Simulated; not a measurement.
The cell is COD entry 1509200, as deposited and not checked against the literature; nothing was relaxed.

AgAsSe2: DFT, PBE, PAW with the program's default frozen-core files, scalar-relativistic.

```yaml
crystal:
  lattice:
    - [1.9575001178, 1.13016322, 6.792]
    - [-1.9575001178, 1.13016322, 6.792]
    - [0.0, -2.2603264399, 6.792]
  atoms:
    - { symbol: Ag, position: [0.5, 0.5, 0.5] }
    - { symbol: As, position: [0.0, 0.0, 0.0] }
    - { symbol: Se, position: [0.26, 0.26, 0.26] }
    - { symbol: Se, position: [0.74, 0.74, 0.74] }
kpoints:
  mp_grid: { grid: [8, 8, 8] }
  band_path:
    path:
      - [0.0, 0.0, 0.0]
      - [0.5, 0.5, 0.5]
      - [0.8148748623, 0.1851251377, 0.5]
      - [0.5, -0.1851251377, 0.1851251377]
      - [0.5, 0.0, 0.0]
      - [0.0, 0.0, 0.0]
      - [0.3425625689, -0.3425625689, 0.0]
      - [0.6574374311, 0.0, 0.3425625689]
      - [0.5, 0.0, 0.5]
    npoints: 8
scf:
  occupations: { method: fermi_dirac, width: 0.01 }
hamiltonian:
  xc: pbe
  pseudopotentials: { kind: paw }
output:
  forces: true
  stress: true
  eigenvalues: true
  efg: { contact_densities: true }
  populations: true
  bader: true
  dos: { projected: true, de: 0.2, e_range: [-14, 8] }
```

Output:

```
basis.fft_grid_basis auto: the FFT boxes are laid along the combinations [[1, 0, -1], [0, 1, -1], [0, 0, 1]] of the cell's own vectors, 3.915, 3.915 and 7.158 Å long. The dense box has 27×27×48 points. Along the cell's own vectors, as sized, it would have 48×48×48, 3.16 times as many. Of the 12 symmetry operations that the crystal satisfies within crystal.symmetry.tolerance (time reversal apart; of a slab, those that keep its plane) the dense box along the cell's own vectors carries 12, and the one as laid loses 8 of those. basis.fft_grid_basis: typed keeps the cell's own vectors: state it where this run's energies or levels are differenced outside the engine with another run's, or held beside a run that keeps those vectors.
Ag: output.efg is read without spin–orbit coupling, which moves field gradients at and beside such atoms by some per cent and up to a factor of two; PAW files take it under magnetization.noncollinear and magnetization.spin_orbit
Engine: dft
Pseudopotentials: kind: paw
Pseudopotential: Ag, paw, valence charge 19, recommended cutoff 420 eV (normal)
Pseudopotential: As, paw, valence charge 15, recommended cutoff 420 eV (normal)
Pseudopotential: Se, paw, valence charge 16, recommended cutoff 420 eV (normal)
Functional definition: PBE
  parameter kappa = 0.804
  parameter beta = 0.06672455060314922
  exchange = pbe_x(kappa = kappa, mu = beta*pi^2/3)
  correlation = pbe_c(beta = beta)
Crystal: 4 atoms, lattice volume = 90.155 Å³
Basis set: ecut = 420 eV, 1763 PW (Γ), FFT grids on a1−a3, a2−a3, a3, exchange–correlation on 54×54×96 points (8 copies of the dense FFT grid, shifted against one another)
Bands: 40, of which v1, the nominal top of the filled ones, is band 33 counted from 1 (32 counted from 0)
Symmetry: 12 space group operations
Space group: R-3m (ITA 166), of the structure as read, at distance tolerance 4.5e-5 Å
k-points: 65 of 512
Non-local potential: Ag, projectors of the file, l = 0: 3, l = 1: 2, l = 2: 2, l = 3: 1
Non-local potential: As, projectors of the file, l = 0: 2, l = 1: 2, l = 2: 3, l = 3: 1
Non-local potential: Se, projectors of the file, l = 0: 2, l = 1: 2, l = 2: 3, l = 3: 1
PAW form: soft (Blöchl's): semilocal exchange-correlation on the pseudo side does not see the compensation charge
PAW one-centre angular grid: Ag, 590 points (default); XC on 64 Gauss nodes
PAW one-centre angular grid: As, 590 points (default); XC on 64 Gauss nodes
PAW one-centre angular grid: Se, 590 points (default); XC on 64 Gauss nodes
Initial density: superposition of atomic densities (neutral atoms: chi_scale 0, normalization atom), corrected by the library's trained network
Initial wavefunctions: pseudopotential atomic-orbital guess
Functional: x = pbe(κ = 0.804, μ = 0.2195149727645171), c = pbe(β = 0.06672455060314922)
SCF iter   1: F=—  HF=-23385.060307 eV  |F-HF|=—  |Δ(HF+E_count)|=         —  Δρ=1.78e-3  dr2=4.14e-3  ethr=1.77e-3  ⟨swp⟩=5.8  Hψ=9204  notcnv=0
preconditioner: auto → Resta (q_TF=auto, 2.590 Å⁻¹)  ε∞=5.8  [insulator: Δε(μ)=0.054 eV  Ē_g=9.453 eV  σ=0.010 eV  W_gap=0.70  n_scr=28 (ndim 8)  ℏωp=20.7 eV  f_vac=0.026  D(μ)=0.34/eV (n_scr^D=0)  ε∞_Penn≈5.8]
SCF iter   2: F=—  HF=-23385.061009 eV  |F-HF|=—  |Δ(HF+E_count)|=   7.02e-4  Δρ=7.42e-4  dr2=4.33e-4  ethr=6.27e-6  ⟨swp⟩=2.2  Hψ=4205  notcnv=0  defer=139
SCF iter   3: F=—  HF=-23385.061079 eV  |F-HF|=—  |Δ(HF+E_count)|=   6.96e-5  Δρ=3.17e-4  dr2=9.51e-5  ethr=6.56e-7  ⟨swp⟩=2.0  Hψ=3522  notcnv=0  defer=139
SCF iter   4: F=—  HF=-23385.061124 eV  |F-HF|=—  |Δ(HF+E_count)|=   4.54e-5  Δρ=6.32e-5  dr2=3.72e-6  ethr=1.44e-7  ⟨swp⟩=2.0  Hψ=3589  notcnv=0  defer=139
SCF iter   5: F=—  HF=-23385.061125 eV  |F-HF|=—  |Δ(HF+E_count)|=   1.48e-6  Δρ=2.33e-5  dr2=7.04e-7  ethr=5.64e-9  ⟨swp⟩=2.0  Hψ=4367  notcnv=0  defer=139
SCF iter   6: F=—  HF=-23385.061126 eV  |F-HF|=—  |Δ(HF+E_count)|=   4.38e-8  Δρ=1.10e-5  dr2=1.08e-7  ethr=1.07e-9  ⟨swp⟩=2.0  Hψ=4347  notcnv=0  defer=139
SCF iter   7: F=-23385.061126 eV  HF=-23385.061126 eV  |F-HF|=1.82e-9  |Δ(HF+E_count)|=   1.01e-7  Δρ=2.62e-6  dr2=1.19e-8  ethr=1.52e-10  ⟨swp⟩=8.0  Hψ=11069  notcnv=0
SCF 1 converged in 7 iterations: F = -23385.061126 eV  dr2 = 1.19e-8
  greatest PAW one-centre occupation: 1.000 electrons in one spin orbital (limit 2), on the Ag atom at site 0 (counted from 0), in its partial waves of l = 0
NSCF: frozen V_eff on 65 k-points
SCF converged after 7 iterations
Free energy (F): -23385.061126 eV
Harris-Foulkes:  -23385.061126 eV  (|F-HF|=1.82e-9)
Internal energy: -23385.060993 eV  (E = F + TS)
E sigma→0 (E₀):  -23385.061060 eV
Entropy (-TS):   -0.000132 eV (-0.033 meV/atom)
Fermi energy:    10.173448 eV
--- Per-component energies (eV) ---
  E_band       = -1303.159925
  E_kinetic    = 863.867199
  E_local      = -8921.477093  (includes V_loc(G=0)·N_el)
  E_nonlocal   = -1778.510418
  E_hartree    = 4392.368341
  E_xc         = -470.270502
  E_vxc        = -507.335484  (∫ρ·V_xc dr)
  E_paw        = -9561.438221  (= ΣΔE_a)
  E_vpaw       = 255.557359  (= ΣTr[D̂ρ^β])
  E_aug_tail   = -0.000927  (compensation charges beyond the density's cutoff)
  E_ewald      = -7909.599372
  E_smearing   = -0.000132  (= −TS)
  E_closure    = 0.000000  (closes the sum)
  Σ components = -23385.061126   (vs F -23385.061126, Δ=0.00e0)
--- Forces (eV/Å), atoms counted from 1 ---
  atom   1  Ag    -0.00000000     0.00000000    -0.00000000
  atom   2  As     0.00000000     0.00000000     0.00000000
  atom   3  Se     0.00000000    -0.00000000    -0.61198519
  atom   4  Se    -0.00000000     0.00000000     0.61198519
  max |Σ_I F_I| component: 4.63e-18 eV/Å
--- Stress (GPa, compression-positive) ---
       -0.507460       0.000000       0.000000
        0.000000      -0.507460      -0.000000
        0.000000      -0.000000      -0.835687
  P = ⅓ Tr σ = -0.6169 GPa (-6.169 kbar)
--- PAW observables at the nuclei: V_zz in 10²¹ V/m², potentials from the cell's mean, atoms counted from 1 ---
  atom   1  Ag V_zz =    -1.396035   η = 0.0000   by run symmetry: allowed
            electrostatic potential = -7476.090951 V   contact ρ = 948368.208335 e/Å³
  atom   2  As V_zz =    -0.355361   η = 0.0000   by run symmetry: allowed
            electrostatic potential = -4514.640406 V   contact ρ = 235555.415116 e/Å³
  atom   3  Se V_zz =    -0.719591   η = 0.0000   by run symmetry: allowed
            electrostatic potential = -4711.492387 V   contact ρ = 262892.693148 e/Å³
  atom   4  Se V_zz =    -0.719591   η = 0.0000   by run symmetry: allowed
            electrostatic potential = -4711.492387 V   contact ρ = 262892.693148 e/Å³
--- Band table (eV; the first three rows and the last of 65) ---
  k-point 0: bands = ["-80.8994", "-44.4187", "-44.4066", "-44.4066", "-37.5834", "-37.5834", "-37.5833", "-37.5833", "-37.5807", "-37.5807", "-37.5803", "-37.5803", "-37.5789", "-37.5788", "-26.3335", "-26.3335", "-26.3312", "-26.3304", "-26.3304", "-4.7979", "-2.8468", "1.0369", "6.2036", "6.2036", "6.2235", "6.6717", "6.6717", "7.4092", "7.8224", "7.8224", "8.2232", "9.1902", "9.1902", "10.5586", "11.5918", "11.5918", "13.2441", "17.2804", "17.4195", "17.4195"]
  k-point 1: bands = ["-80.8994", "-44.4187", "-44.4069", "-44.4067", "-37.5834", "-37.5833", "-37.5833", "-37.5833", "-37.5807", "-37.5807", "-37.5803", "-37.5803", "-37.5788", "-37.5788", "-26.3335", "-26.3332", "-26.3310", "-26.3306", "-26.3305", "-4.6427", "-2.7845", "0.9460", "5.8180", "6.1412", "6.1763", "6.5810", "6.6397", "6.7450", "7.6498", "7.8501", "8.2812", "9.0995", "9.2959", "10.7501", "11.8207", "11.9540", "14.1427", "16.3867", "16.8818", "17.5376"]
  k-point 2: bands = ["-80.8994", "-44.4186", "-44.4076", "-44.4069", "-37.5834", "-37.5833", "-37.5832", "-37.5831", "-37.5807", "-37.5807", "-37.5804", "-37.5803", "-37.5788", "-37.5787", "-26.3336", "-26.3326", "-26.3309", "-26.3307", "-26.3306", "-4.1957", "-2.6358", "0.5381", "5.2214", "5.7962", "5.9918", "6.2737", "6.5967", "6.6826", "6.9436", "7.3969", "8.3113", "8.8275", "9.6349", "11.0673", "12.5987", "12.6950", "14.2983", "15.7087", "16.9070", "17.7398"]
  k-point 64: bands = ["-80.8994", "-44.4187", "-44.4066", "-44.4066", "-37.5834", "-37.5834", "-37.5833", "-37.5833", "-37.5807", "-37.5807", "-37.5803", "-37.5803", "-37.5789", "-37.5788", "-26.3335", "-26.3335", "-26.3312", "-26.3304", "-26.3304", "-4.7214", "-3.0554", "1.4169", "5.7824", "6.1866", "6.1866", "6.6706", "6.6706", "7.0498", "8.1214", "8.1214", "8.6829", "8.6829", "8.8427", "10.1556", "12.0388", "12.0388", "14.5615", "15.6639", "17.0126", "17.0126"]
--- Löwdin populations: 4 sites ---
  site symbol       q [e]
     0     Ag     18.5014
     1     As     14.6555
     2     Se     16.3288
     3     Se     16.3288
  spilling = 0.002810 (of n_electrons = 66.000000)
--- Bader charges: 4 sites ---
  site symbol  charge [e]  shift [e]
     0     Ag      0.3415     0.0000
     1     As      0.5994     0.0008
     2     Se     -0.4704     0.0004
     3     Se     -0.4704     0.0004
  estimated error of the sums over rays = 2.7e-4 e
```

populations.tsv:

```
# site	symbol	l	j	q
# orbitals = lowdin
# n_electrons = 66.000000
# spilling = 0.002810
0	Ag	0_4S	-	1.997387
0	Ag	0_5S	-	0.602518
0	Ag	1_4P	-	5.998476
0	Ag	2_4D	-	9.902999
1	As	0_4S	-	1.948101
1	As	1_4P	-	2.707591
1	As	2_3D	-	9.999778
2	Se	0_4S	-	1.879556
2	Se	1_4P	-	4.449421
2	Se	2_3D	-	9.999870
3	Se	0_4S	-	1.879556
3	Se	1_4P	-	4.449421
3	Se	2_3D	-	9.999870
```

bader_charges.tsv:

```
# site	symbol	x_ang	y_ang	z_ang	partial_charge_e	electrons	volume_ang3	relative_density_drop	shared_charge_e	partial_wave_shift_e
# quadrature_error_electrons = 2.7e-4
0	Ag	0.0000	0.0000	10.1880	0.34147	46.65853	21.77	-	0.34147	0.00000
1	As	0.0000	0.0000	0.0000	0.59941	32.40059	17.74	-	0.59941	0.00080
2	Se	0.0000	0.0000	5.2978	-0.47045	34.47045	25.33	-	-0.47045	0.00040
3	Se	0.0000	0.0000	15.0782	-0.47043	34.47043	25.33	-	-0.47043	0.00040
```

The run behind this (4 atoms in its input) took 73 s (wall time) on one thread (processor not recorded). The program was a development build.
